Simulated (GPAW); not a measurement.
# Hf (Fm-3m) in GPAW: further runs

The runs below take Hf through relaxation of cell and atoms, with PBEsol.

Program: GPAW 26.7.0. These are calculated values, not measurements. Logs are shortened: lines on timing, memory, paths and dates and some standing lists are left out, and cuts for length are marked. The log counts tension as positive stress, the text compression.

## (1) The structure

The structure is cubic, space group Fm-3m (No. 225). Conventional cell: a = 4.440 Å, b = 4.440 Å, c = 4.440 Å, α = 90.00°, β = 90.00°, γ = 90.00°. Around Hf (site symmetry m-3m) lie 12 Hf at 3.14 Å.

This isn't the form of Hf at room conditions, which is hcp.

## (2) Relaxation of cell and atoms, PBEsol

Input file run.py:

```python
from ase import Atoms
from ase.filters import FrechetCellFilter
from ase.io import write
from ase.optimize import BFGS
from gpaw import GPAW, PW, setup_paths

setup_paths.insert(0, '.')

atoms = Atoms(['Hf'],
              cell=[[0.0, 2.22, 2.22],
                    [2.22, 0.0, 2.22],
                    [2.22, 2.22, 0.0]],
              scaled_positions=[[0.0, 0.0, 0.0]],
              pbc=True)

calc = GPAW(mode=PW(600),
            xc='PBEsol',
            kpts={'size': (10, 10, 10), 'gamma': True},
            occupations={'name': 'fermi-dirac', 'width': 0.05},
            nbands=14,
            convergence={'density': 1e-05, 'forces': 0.0001},
            maxiter=150,
            txt='gpaw.txt')
atoms.calc = calc
opt = BFGS(FrechetCellFilter(atoms), trajectory='relax.traj', logfile='-')
done = opt.run(fmax=0.02, steps=60)
calc.write('gs.gpw')
write('result.traj', atoms)
print('Converged:', done)
print('Cell:', atoms.cell.cellpar().round(4))
print('Volume:', round(atoms.get_volume(), 4))
print(atoms.get_scaled_positions().round(5))
```

Potentials or basis: PAW data sets generated in the run's folder for this functional, pw.

Run with:

```bash
gpaw-setup -f PBEsol Hf
OMP_NUM_THREADS=1 python run.py
```

gpaw.txt:

```text
__  _  _
 | _ |_)|_||  |
 |__||  | ||/\| - 26.7.0

Input parameters:
  mode=PW(ecut=600.0),
  convergence={'density': 1e-05, 'forces': 0.0001},
  kpts=MonkhorstPack(size=(10, 10, 10), gamma=True),
  maxiter=150,
  nbands=14,
  occupations=Occupations(name='fermi-dirac', width=0.05),
  xc=XC(name='PBEsol')

Diagonalizing LCAO Hamiltonian
Converting LCAO to pw mode

       Hf

Atoms  # Å, Bohr magnetons
|   | symbol |        x |        y |        z |    initial magnetic moments |
|---|--------|----------|----------|----------|-----------------------------|
| 0 |     Hf | 0.000000 | 0.000000 | 0.000000 | ( 0.0000,  0.0000,  0.0000) |

Unit cell  # Å
| periodic |        x |        y |        z |  lengths |    angles |
|----------|----------|----------|----------|----------|-----------|
|      yes | 0.000000 | 2.220000 | 2.220000 | 3.139554 | 60.000000 |
|      yes | 2.220000 | 0.000000 | 2.220000 | 3.139554 | 60.000000 |
|      yes | 2.220000 | 2.220000 | 0.000000 | 3.139554 | 60.000000 |

Number of symmetries: 48
Symmetry operations  # r_c * U_cc + t_c -> r_c
|    | kind |            matrix            |
|----|------|------------------------------|
|  0 |  σ   |  1, 0, 0,  1, 0,-1,  1,-1, 0 |
|  1 |  C2  |  1, 0, 0,  1,-1, 0,  1, 0,-1 |
|  2 |  E   |  1, 0, 0,  0, 1, 0,  0, 0, 1 |
|  3 |  σ   |  1, 0, 0,  0, 0, 1,  0, 1, 0 |
|  4 |  C4  |  1, 0,-1,  1, 0, 0,  1,-1, 0 |
|  5 |  S6  |  1, 0,-1,  1,-1, 0,  1, 0, 0 |
|  6 |  σ   |  1, 0,-1,  0, 1,-1,  0, 0,-1 |
|  7 |  C3  |  1, 0,-1,  0, 0,-1,  0, 1,-1 |
|  8 |  S6  |  1,-1, 0,  1, 0, 0,  1, 0,-1 |
|  9 |  C4  |  1,-1, 0,  1, 0,-1,  1, 0, 0 |
| 10 |  C3  |  1,-1, 0,  0,-1, 1,  0,-1, 0 |
| 11 |  σ   |  1,-1, 0,  0,-1, 0,  0,-1, 1 |
| 12 |  σ   |  0, 1, 0,  1, 0, 0,  0, 0, 1 |
| 13 |  C4  |  0, 1, 0,  0, 1,-1, -1, 1, 0 |
| 14 |  C3  |  0, 1, 0,  0, 0, 1,  1, 0, 0 |
| 15 |  S6  |  0, 1, 0, -1, 1, 0,  0, 1,-1 |
| 16 |  C2  |  0, 1,-1,  1, 0,-1,  0, 0,-1 |
| 17 |  σ   |  0, 1,-1,  0, 1, 0, -1, 1, 0 |
| 18 |  S4  |  0, 1,-1,  0, 0,-1,  1, 0,-1 |
| 19 |  C4  |  0, 1,-1, -1, 1, 0,  0, 1, 0 |
| 20 |  C3  |  0, 0, 1,  1, 0, 0,  0, 1, 0 |
| 21 |  σ   |  0, 0, 1,  0, 1, 0,  1, 0, 0 |
[... 128 lines left out ...]
convergence criteria:
- Maximum integral of absolute [dens]ity change: 1e-05 electrons / valence electron
- Maximum change in the atomic [forces] across last 2 cycles: 0.0001 eV/Ang OR
Maximum error relative to the maximum force is below inf
- Maximum [total energy] change in last 3 cyles: 0.0005 eV / valence electron
- Maximum integral of absolute [eigenst]ate change: 4e-08 eV^2 / valence electron
maximum number of iterations: 150

SCF iterations
|iter     | |      energy | eigst |  dens |force |
|---------|-|-------------|-------|-------|------|
|iter:   1| |   -8.102032 | -0.25 |       |      |
|iter:   2| |   -8.085675 | -3.05 | -1.32 |      |
|iter:   3| |   -8.005814 | -2.03 | -1.35 |      |
|iter:   4| |   -8.009440 | -3.39 | -1.97 |      |
|iter:   5| |   -8.010341c| -4.73 | -2.39 |      |
|iter:   6| |   -8.010346c| -6.87 | -3.73 |      |
|iter:   7| |   -8.010347c| -7.98c| -4.18 |      |
|iter:   8| |   -8.010347c| -9.54c| -5.55c|      |
|iter:   9| |   -8.010347c|-10.23c| -6.03c|-24.40c|

Converged in 9 steps
Energy contributions relative to reference atoms: (reference = -409762.375317)

Energy contributions:
  Kinetic:           6.107693
  Coulomb:          -5.612537
  Zero:             -0.498581
  External:          0.000000
  Xc:               -8.001371
  Entropy:          -0.011102
  Spinorbit:         0.000000
  ----------------------------
  Free energy:      -8.015898
  Extrapolated:     -8.010347

dipole moment: (-16.138127, -16.138127, -16.138127)  # |e|*Ang

Fermi level: 9.906
Eigenvalues  # (at kpt = [0.000, 0.000, 0.000])
| band index |      eig [eV] | occ [0-2] |
|------------|---------------|-----------|
|          0 |       -51.584 |     2.000 |
|          1 |       -20.026 |     2.000 |
|          2 |       -20.026 |     2.000 |
|          3 |       -20.026 |     2.000 |
|          4 |         2.644 |     2.000 |
|          5 |        11.301 |     0.000 |
|          6 |        11.301 |     0.000 |
|          7 |        11.301 |     0.000 |
|          8 |        14.146 |     0.000 |
|          9 |        14.146 |     0.000 |
|         10 |        21.521 |     0.000 |
|         11 |        25.892 |     0.000 |
|         12 |        25.892 |     0.000 |
|         13 |        25.892 |     0.000 |

No gap
No difference between direct/indirect transitions

Stress tensor  # eV/Ang^3
|         x |         y |        z |
|-----------|-----------|----------|
|  0.007575 | -0.000000 | 0.000000 |
| -0.000000 |  0.007575 | 0.000000 |
|  0.000000 |  0.000000 | 0.007575 |

Forces  # eV/Ang
|       x |        y |       z |
|---------|----------|---------|
| 0.00000 | -0.00000 | 0.00000 |  # Hf   0

Interpolating wave functions to new cell

       Hf

Atoms  # Å, Bohr magnetons
|   | symbol |        x |         y |        z |    initial magnetic moments |
|---|--------|----------|-----------|----------|-----------------------------|
| 0 |     Hf | 0.000000 | -0.000000 | 0.000000 | ( 0.0000,  0.0000,  0.0000) |

Unit cell  # Å
| periodic |        x |         y |         z |  lengths |    angles |
|----------|----------|-----------|-----------|----------|-----------|
|      yes | 0.000000 |  2.214749 |  2.214749 | 3.132128 | 60.000000 |
|      yes | 2.214749 | -0.000000 |  2.214749 | 3.132128 | 60.000000 |
|      yes | 2.214749 |  2.214749 | -0.000000 | 3.132128 | 60.000000 |

Number of symmetries: 48
Symmetry operations  # r_c * U_cc + t_c -> r_c
|    | kind |            matrix            |
|----|------|------------------------------|
|  0 |  σ   |  1, 0, 0,  1, 0,-1,  1,-1, 0 |
|  1 |  C2  |  1, 0, 0,  1,-1, 0,  1, 0,-1 |
|  2 |  E   |  1, 0, 0,  0, 1, 0,  0, 0, 1 |
|  3 |  σ   |  1, 0, 0,  0, 0, 1,  0, 1, 0 |
|  4 |  C4  |  1, 0,-1,  1, 0, 0,  1,-1, 0 |
|  5 |  S6  |  1, 0,-1,  1,-1, 0,  1, 0, 0 |
|  6 |  σ   |  1, 0,-1,  0, 1,-1,  0, 0,-1 |
|  7 |  C3  |  1, 0,-1,  0, 0,-1,  0, 1,-1 |
|  8 |  S6  |  1,-1, 0,  1, 0, 0,  1, 0,-1 |
|  9 |  C4  |  1,-1, 0,  1, 0,-1,  1, 0, 0 |
| 10 |  C3  |  1,-1, 0,  0,-1, 1,  0,-1, 0 |
| 11 |  σ   |  1,-1, 0,  0,-1, 0,  0,-1, 1 |
| 12 |  σ   |  0, 1, 0,  1, 0, 0,  0, 0, 1 |
| 13 |  C4  |  0, 1, 0,  0, 1,-1, -1, 1, 0 |
| 14 |  C3  |  0, 1, 0,  0, 0, 1,  1, 0, 0 |
| 15 |  S6  |  0, 1, 0, -1, 1, 0,  0, 1,-1 |
| 16 |  C2  |  0, 1,-1,  1, 0,-1,  0, 0,-1 |
| 17 |  σ   |  0, 1,-1,  0, 1, 0, -1, 1, 0 |
| 18 |  S4  |  0, 1,-1,  0, 0,-1,  1, 0,-1 |
| 19 |  C4  |  0, 1,-1, -1, 1, 0,  0, 1, 0 |
| 20 |  C3  |  0, 0, 1,  1, 0, 0,  0, 1, 0 |
| 21 |  σ   |  0, 0, 1,  0, 1, 0,  1, 0, 0 |
[... 128 lines left out ...]
convergence criteria:
- Maximum integral of absolute [dens]ity change: 1e-05 electrons / valence electron
- Maximum change in the atomic [forces] across last 2 cycles: 0.0001 eV/Ang OR
Maximum error relative to the maximum force is below inf
- Maximum [total energy] change in last 3 cyles: 0.0005 eV / valence electron
- Maximum integral of absolute [eigenst]ate change: 4e-08 eV^2 / valence electron
maximum number of iterations: 150

SCF iterations
|iter     | |      energy | eigst |  dens |force |
|---------|-|-------------|-------|-------|------|
|iter:   1| |   -8.012185 | -2.18 |       |      |
|iter:   2| |   -8.012006 | -5.22 | -2.48 |      |
|iter:   3| |   -8.011188c| -4.16 | -2.52 |      |
|iter:   4| |   -8.011227c| -5.73 | -3.37 |      |
|iter:   5| |   -8.011243c| -6.89 | -3.67 |      |
|iter:   6| |   -8.011243c| -8.06c| -4.85 |      |
|iter:   7| |   -8.011243c| -8.68c| -5.30c|      |
|iter:   8| |   -8.011243c| -9.71c| -6.32c|-24.09c|

Converged in 8 steps
Energy contributions relative to reference atoms: (reference = -409762.375317)

Energy contributions:
  Kinetic:           6.633798
  Coulomb:          -6.029543
  Zero:             -0.498709
  External:          0.000000
  Xc:               -8.111335
  Entropy:          -0.010909
  Spinorbit:         0.000000
  ----------------------------
  Free energy:      -8.016698
  Extrapolated:     -8.011243

dipole moment: (-16.098962, -16.098962, -16.098962)  # |e|*Ang

Fermi level: 9.993
Eigenvalues  # (at kpt = [0.000, 0.000, 0.000])
| band index |      eig [eV] | occ [0-2] |
|------------|---------------|-----------|
|          0 |       -51.478 |     2.000 |
|          1 |       -19.914 |     2.000 |
|          2 |       -19.914 |     2.000 |
|          3 |       -19.914 |     2.000 |
|          4 |         2.706 |     2.000 |
|          5 |        11.390 |     0.000 |
|          6 |        11.390 |     0.000 |
|          7 |        11.390 |     0.000 |
|          8 |        14.261 |     0.000 |
|          9 |        14.261 |     0.000 |
|         10 |        21.633 |     0.000 |
|         11 |        26.036 |     0.000 |
|         12 |        26.036 |     0.000 |
|         13 |        26.036 |     0.000 |

No gap
No difference between direct/indirect transitions

Stress tensor  # eV/Ang^3
|         x |         y |         z |
|-----------|-----------|-----------|
|  0.002748 | -0.000000 | -0.000000 |
| -0.000000 |  0.002748 | -0.000000 |
| -0.000000 | -0.000000 |  0.002748 |

Forces  # eV/Ang
|       x |        y |        z |
|---------|----------|----------|
| 0.00000 | -0.00000 | -0.00000 |  # Hf   0

Interpolating wave functions to new cell

       Hf

Atoms  # Å, Bohr magnetons
|   | symbol |        x |         y |         z |    initial magnetic moments |
|---|--------|----------|-----------|-----------|-----------------------------|
| 0 |     Hf | 0.000000 | -0.000000 | -0.000000 | ( 0.0000,  0.0000,  0.0000) |

Unit cell  # Å
| periodic |        x |        y |        z |  lengths |    angles |
|----------|----------|----------|----------|----------|-----------|
|      yes | 0.000000 | 2.211799 | 2.211799 | 3.127956 | 60.000000 |
|      yes | 2.211799 | 0.000000 | 2.211799 | 3.127956 | 60.000000 |
|      yes | 2.211799 | 2.211799 | 0.000000 | 3.127956 | 60.000000 |

Number of symmetries: 48
Symmetry operations  # r_c * U_cc + t_c -> r_c
|    | kind |            matrix            |
|----|------|------------------------------|
|  0 |  σ   |  1, 0, 0,  1, 0,-1,  1,-1, 0 |
|  1 |  C2  |  1, 0, 0,  1,-1, 0,  1, 0,-1 |
|  2 |  E   |  1, 0, 0,  0, 1, 0,  0, 0, 1 |
|  3 |  σ   |  1, 0, 0,  0, 0, 1,  0, 1, 0 |
|  4 |  C4  |  1, 0,-1,  1, 0, 0,  1,-1, 0 |
|  5 |  S6  |  1, 0,-1,  1,-1, 0,  1, 0, 0 |
|  6 |  σ   |  1, 0,-1,  0, 1,-1,  0, 0,-1 |
|  7 |  C3  |  1, 0,-1,  0, 0,-1,  0, 1,-1 |
|  8 |  S6  |  1,-1, 0,  1, 0, 0,  1, 0,-1 |
|  9 |  C4  |  1,-1, 0,  1, 0,-1,  1, 0, 0 |
| 10 |  C3  |  1,-1, 0,  0,-1, 1,  0,-1, 0 |
| 11 |  σ   |  1,-1, 0,  0,-1, 0,  0,-1, 1 |
| 12 |  σ   |  0, 1, 0,  1, 0, 0,  0, 0, 1 |
| 13 |  C4  |  0, 1, 0,  0, 1,-1, -1, 1, 0 |
| 14 |  C3  |  0, 1, 0,  0, 0, 1,  1, 0, 0 |
| 15 |  S6  |  0, 1, 0, -1, 1, 0,  0, 1,-1 |
| 16 |  C2  |  0, 1,-1,  1, 0,-1,  0, 0,-1 |
| 17 |  σ   |  0, 1,-1,  0, 1, 0, -1, 1, 0 |
| 18 |  S4  |  0, 1,-1,  0, 0,-1,  1, 0,-1 |
| 19 |  C4  |  0, 1,-1, -1, 1, 0,  0, 1, 0 |
| 20 |  C3  |  0, 0, 1,  1, 0, 0,  0, 1, 0 |
| 21 |  σ   |  0, 0, 1,  0, 1, 0,  1, 0, 0 |
[... 128 lines left out ...]
convergence criteria:
- Maximum integral of absolute [dens]ity change: 1e-05 electrons / valence electron
- Maximum change in the atomic [forces] across last 2 cycles: 0.0001 eV/Ang OR
Maximum error relative to the maximum force is below inf
- Maximum [total energy] change in last 3 cyles: 0.0005 eV / valence electron
- Maximum integral of absolute [eigenst]ate change: 4e-08 eV^2 / valence electron
maximum number of iterations: 150

SCF iterations
|iter     | |      energy | eigst |  dens |force |
|---------|-|-------------|-------|-------|------|
|iter:   1| |   -8.011691 | -2.68 |       |      |
|iter:   2| |   -8.011636 | -5.72 | -2.73 |      |
|iter:   3| |   -8.011391c| -4.66 | -2.77 |      |
|iter:   4| |   -8.011405c| -6.22 | -3.62 |      |
|iter:   5| |   -8.011410c| -7.39 | -3.92 |      |
|iter:   6| |   -8.011410c| -8.59c| -5.11c|      |
|iter:   7| |   -8.011410c| -9.20c| -5.56c|-24.77c|

Converged in 7 steps
Energy contributions relative to reference atoms: (reference = -409762.375317)

Energy contributions:
  Kinetic:           6.933571
  Coulomb:          -6.267216
  Zero:             -0.498825
  External:          0.000000
  Xc:               -8.173536
  Entropy:          -0.010809
  Spinorbit:         0.000000
  ----------------------------
  Free energy:      -8.016815
  Extrapolated:     -8.011410

dipole moment: (-16.076950, -16.076950, -16.076950)  # |e|*Ang

Fermi level: 10.042
Eigenvalues  # (at kpt = [0.000, 0.000, 0.000])
| band index |      eig [eV] | occ [0-2] |
|------------|---------------|-----------|
|          0 |       -51.418 |     2.000 |
|          1 |       -19.851 |     2.000 |
|          2 |       -19.851 |     2.000 |
|          3 |       -19.851 |     2.000 |
|          4 |         2.742 |     2.000 |
|          5 |        11.440 |     0.000 |
|          6 |        11.440 |     0.000 |
|          7 |        11.440 |     0.000 |
|          8 |        14.325 |     0.000 |
|          9 |        14.325 |     0.000 |
|         10 |        21.697 |     0.000 |
|         11 |        26.117 |     0.000 |
|         12 |        26.117 |     0.000 |
|         13 |        26.117 |     0.000 |

No gap
No difference between direct/indirect transitions

Stress tensor  # eV/Ang^3
|         x |         y |         z |
|-----------|-----------|-----------|
| -0.000031 |  0.000000 |  0.000000 |
|  0.000000 | -0.000031 |  0.000000 |
|  0.000000 |  0.000000 | -0.000031 |

Forces  # eV/Ang
|       x |       y |       z |
|---------|---------|---------|
| 0.00000 | 0.00000 | 0.00000 |  # Hf   0

# Writing to gs.gpw (mode='')
```

Run time: 58 s. Hardware: 1 thread of Intel Xeon Platinum 8175M at 2.50GHz (Skylake/Cascade Lake), shared host; peak memory 0.16 GiB.

What came out:

| Quantity | Value |
| --- | --- |
| Free energy | -8.0168 eV |
| Relaxed volume | 21.64 Å³/atom |
| Relaxed cell | a = 3.128 Å, b = 3.128 Å, c = 3.128 Å, α = 60.00°, β = 60.00°, γ = 60.00° |
| Space group after relaxing (to 0.05 Å) | Fm-3m (No. 225) |
| Energy gained by relaxing | 1.1 meV/atom |
| Ionic steps | 3 |
| Pressure after relaxing | 0.0 GPa |
| Band gap on the k mesh | none (metal or under the smearing width) |

The path:
```tsv
step	energy change (eV)	largest force (eV/Å)	pressure (GPa)	volume (Å³)
1	0.0000	0.0000	-1.21	21.88
2	-0.0009	0.0000	-0.44	21.73
3	-0.0011	0.0000	0.01	21.64
```

Final structure:
```xyz
1
Lattice="0.0000 2.2118 2.2118 2.2118 0.0000 2.2118 2.2118 2.2118 0.0000" Properties=species:S:1:pos:R:3 pbc="T T T"
Hf    0.0000    0.0000    0.0000
```

Levels at points of the mesh, in eV from the Fermi level:
```csv
k point,band 3,band 4,band 5,band 6,band 7,band 8,band 9,band 10
"(0.00, 0.00, 0.00)",-29.89,-29.89,-7.30,1.40,1.40,1.40,4.28,4.28
"(0.50, 0.50, 0.00)",-30.22,-30.22,-3.40,-2.25,2.69,6.51,7.17,7.17
"(0.50, 0.50, 0.50)",-30.01,-30.01,-3.72,0.68,1.16,1.16,6.51,6.51
```

Caveat: the real-space grid changes only in steps as the cell moves. The run has no spin-orbit coupling, so splittings on Hf are missing.

## (3) Relaxation of cell and atoms, PBEsol, target pressure 2 GPa, at which the enthalpy is minimised

run.py: that of step 2 with these lines changed.

```diff
@@ -4,2 +4,3 @@
 from ase.optimize import BFGS
+from ase.units import GPa
 from gpaw import GPAW, PW, setup_paths
@@ -24,3 +25,3 @@
 atoms.calc = calc
-opt = BFGS(FrechetCellFilter(atoms), trajectory='relax.traj', logfile='-')
+opt = BFGS(FrechetCellFilter(atoms, scalar_pressure=2 * GPa), trajectory='relax.traj', logfile='-')
 done = opt.run(fmax=0.02, steps=60)
```

Potentials or basis: PAW data sets generated in the run's folder for this functional, pw.

Run with:

```bash
gpaw-setup -f PBEsol Hf
OMP_NUM_THREADS=1 python run.py
```

Wall time 61 s (1 thread of Intel Xeon Platinum 8175M at 2.50GHz (Skylake/Cascade Lake), shared host); peak memory 0.16 GiB.

Results (log left out):

| Property | Result |
| --- | --- |
| Free energy | -8.0145 eV |
| Relaxed volume | 21.27 Å³/atom |
| Relaxed cell | a = 3.110 Å, b = 3.110 Å, c = 3.110 Å, α = 60.00°, β = 60.00°, γ = 60.00° |
| Space group after relaxing (to 0.05 Å) | Fm-3m (No. 225) |
| Energy change on relaxing (the enthalpy is what falls) | +1.1 meV/atom |
| Ionic steps | 3 |
| Pressure after relaxing | 2.0 GPa |
| Band gap on the k mesh | none (metal or under the smearing width) |

The path:
```csv
step,energy change (eV),largest force (eV/Å),pressure (GPa),volume (Å³)
1,0.0000,0.0000,-1.21,21.88
2,-0.0007,0.0000,0.88,21.47
3,0.0011,0.0000,2.03,21.27
```

Final structure:
```
Hf
1.0
     0.00000    2.19898    2.19898
     2.19898    0.00000    2.19898
     2.19898    2.19898    0.00000
Hf
1
Direct
  0.00000 0.00000 0.00000
```

Levels at points of the mesh, in eV from the Fermi level:
```
           k point  band 2  band 3  band 4  band 5  band 6  band 7  band 8  band 9  band 10
(0.00, 0.00, 0.00)  -29.83  -29.83  -29.83   -7.36    1.40    1.40    1.40    4.35     4.35
(0.50, 0.50, 0.00)  -30.73  -30.17  -30.17   -3.48   -2.32    2.79    6.63    7.31     7.31
(0.50, 0.50, 0.50)  -30.79  -29.96  -29.96   -3.78    0.75    1.15    1.15    6.63     6.63
```

Caveat: the real-space grid changes only in steps as the cell moves.
